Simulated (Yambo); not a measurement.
Here is a Yambo 5.3.0 calculation.

File g0w00.in:

```
gw0
dyson
el_el_corr
rim_cut
HF_and_locXC
ppa
em1d
RandQpts= 1000000
RandGvec= 50 RL
EXXRLvcs= 66 Ry
VXCRLvcs= 66 Ry
Chimod= "HARTREE"
% BndsRnXp
 1 | 113 |
%
NGsBlkXp= 12 Ry
% LongDrXp
 1 | 1 | 1 |
%
PPAPntXp= 27.21138 eV
% GbndRnge
 1 | 113 |
%
GTermKind= "BG"
DysSolver= "n"
ExtendOut
% QPkrange
 1 | 1 | 12 | 16 |
 8 | 8 | 12 | 16 |
%
```

The input scf.in:

```
&CONTROL
  calculation = 'scf'
  prefix = 'pwscf'
  outdir = './tmp'
  pseudo_dir = './pseudo'
/
&SYSTEM
  ibrav = 0
  nat = 2
  ntyp = 2
  ecutwfc = 66
  nbnd = 20
  occupations = 'smearing'
  smearing = 'fd'
  degauss = 0.00367493
  force_symmorphic = .true.
/
&ELECTRONS
  conv_thr = 4d-10
  electron_maxstep = 120
  mixing_beta = 0.5
/
ATOMIC_SPECIES
Hg   200.5920 Hg.upf
S     32.0600 S.upf
CELL_PARAMETERS angstrom
   0.0000000000    2.9258500000    2.9258500000
   2.9258500000    0.0000000000    2.9258500000
   2.9258500000    2.9258500000    0.0000000000
ATOMIC_POSITIONS crystal
Hg     0.0000000000    0.0000000000    0.0000000000
S      0.7500000000    0.7500000000    0.7500000000
K_POINTS automatic
8 8 8 0 0 0
```

nscf.in

```
&CONTROL
  calculation = 'nscf'
  prefix = 'pwscf'
  outdir = './tmp'
  pseudo_dir = './pseudo'
/
&SYSTEM
  ibrav = 0
  nat = 2
  ntyp = 2
  ecutwfc = 66
  nbnd = 113
  occupations = 'smearing'
  smearing = 'fd'
  degauss = 0.00367493
  force_symmorphic = .true.
/
&ELECTRONS
  conv_thr = 1d-08
  diago_full_acc = .true.
  diago_thr_init = 1d-06
/
ATOMIC_SPECIES
Hg   200.5920 Hg.upf
S     32.0600 S.upf
CELL_PARAMETERS angstrom
   0.0000000000    2.9258500000    2.9258500000
   2.9258500000    0.0000000000    2.9258500000
   2.9258500000    2.9258500000    0.0000000000
ATOMIC_POSITIONS crystal
Hg     0.0000000000    0.0000000000    0.0000000000
S      0.7500000000    0.7500000000    0.7500000000
K_POINTS automatic
4 4 4 0 0 0
```

Potentials or basis: PseudoDojo 0.4.1 SR PBE standard.

Run with:

```bash
$ OMP_NUM_THREADS=1 pw.x -in scf.in > scf.out
$ OMP_NUM_THREADS=1 pw.x -in nscf.in > nscf.out
$ cd tmp/pwscf.save; p2y; mv SAVE ../..; cd ../..
$ OMP_NUM_THREADS=1 yambo
$ OMP_NUM_THREADS=1 yambo -F g0w00.in -J g0w00 -C g0w00_out
```

Problem. Predict the band gap on the k mesh, mean-field level.

Solution. None (metal or under the smearing width).

Quasiparticle terms (eV):
```csv
k point,band,Kohn-Sham level,Vxc,Σx,Σc,Z,result
"(0.000, 0.000, 0.000)",12,-0.02,-16.13,-17.86,1.28,0.76,-0.37
"(0.000, 0.000, 0.000)",13,-0.02,-16.13,-17.86,1.27,0.76,-0.37
"(0.000, 0.000, 0.000)",14,-0.02,-16.13,-17.86,1.28,0.76,-0.36
"(0.000, 0.000, 0.000)",15,5.99,-10.92,-6.33,-4.76,0.81,5.85
"(0.000, 0.000, 0.000)",16,5.99,-10.92,-6.33,-4.76,0.81,5.85
"(0.250, -0.500, -0.250)",12,-2.84,-12.24,-15.61,2.70,0.75,-3.34
"(0.250, -0.500, -0.250)",13,-2.34,-14.66,-18.17,2.86,0.76,-2.83
"(0.250, -0.500, -0.250)",14,3.80,-13.86,-9.16,-4.71,0.77,3.79
"(0.250, -0.500, -0.250)",15,5.29,-10.75,-6.59,-4.56,0.79,4.97
"(0.250, -0.500, -0.250)",16,6.74,-10.29,-5.45,-5.09,0.77,6.55
```

Caveat: the k mesh is coarse (spacing up to 0.46 Å⁻¹), so the values aren't converged; the plasmon-pole model is rough for a metal; the ground state has no gap, which makes the many-body step unreliable; this version prints the column dSc/dw multiplied by 27.2; the terminator is approximate in this version, by hundredths of an eV. The run has no spin-orbit coupling, so splittings on Hg are missing.

The Yambo run behind this (2 atoms in its input) took 10 min (wall time) on one thread of Arm Neoverse V1. The host was shared with other jobs. The ground-state run before it isn't counted.
